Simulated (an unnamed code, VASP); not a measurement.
## One calculation of NiH2O2, two programs

```
CELL_PARAMETERS angstrom
3.08454 0.00000 0.00000
-1.54227 2.67129 0.00000
0.00000 0.00000 4.54375
ATOMIC_POSITIONS crystal
Ni 0.00000 0.00000 0.00000
O 0.66667 0.33333 0.78470
O 0.33333 0.66667 0.21530
H 0.66667 0.33333 0.54630
H 0.33333 0.66667 0.45370
```

Change from the starting cell: volume scaled by 0.96.

Alike in both runs: task single point; functional PBEsol; k mesh 10 × 10 × 6; occupations fermi-dirac, width 0.05 eV; collinear spin, ferromagnetic start.

```csv
,VASP,unnamed code
version,VASP 6.6.1,unnamed code
potentials or method,"VASP PAW PBE potentials, release 64 (Ni, O, H)",unnamed-code PAW
plane-wave cutoff (eV),520,420
valence electrons in the cell,24,32
```

The unnamed code gave:

| Item | Value |
| --- | --- |
| gap on the k mesh at the Fermi level (eV) | 0.72 |
| least direct gap on the mesh (eV) | 1.14 |
| pressure (GPa) | -7.7 |
| largest component of the traceless stress (GPa) | 21.54 |
| rms of the force components (eV/Å) | 1.684 |
| net moment per atom (μB) | 0.40 |
| size of the moment on the site where the two differ most (μB) | 0.10 |

Q: Estimate VASP's values.

A: gap on the k mesh at the Fermi level (eV): 0.68; least direct gap on the mesh (eV): 1.10; pressure (GPa): -7.6; largest component of the traceless stress (GPa): 20.93; rms of the force components (eV/Å): 1.645; net moment per atom (μB): 0.40; size of the moment on the site where the two differ most (μB): 0.17.

Site moments also hang on the region over which each program counts them. Atom by atom the forces differ by 0.040 eV/Å (rms over components). The functional is the same, so the differences come from potentials, cutoffs and numerics. The two sets of potentials don't hold the same shells in valence.

Caveats: a cell with one magnetic atom can't hold antiferromagnetic order, which such compounds often take; the PAW data sets were made with another functional, which shifts forces and pressure a little (VASP); the pressure holds a Pulay correction of +0.9 GPa for the finite cutoff (unnamed code); the PAW data sets come from PBE, with cores solved anew for the run's functional, which leaves a small shift of forces and pressure (unnamed code); forces of over 1 eV/Å show positions far from the minimum, so gaps and moduli don't describe the material at rest (unnamed code). A k mesh can miss the band edges.

Time and hardware:

|  | VASP | unnamed code |
| --- | --- | --- |
| wall time | not given | 12 s |
| run on | 2 cores (one MPI rank each) | 1 thread |
| processor | AMD EPYC 9R45 (Zen 5) | Intel Xeon at 2.3 GHz |
| launch command | `mpirun -np 2 vasp_std > vasp.out` | `dft run input.yaml --threads 1 --pin off --max-ram 3584MiB --backend cpu --events-out ev --progress --plain --runs-dir out` |

Each run was timed once on a shared host, so it is rough. A run may also have computed things that aren't shown. The unnamed code was a development build.
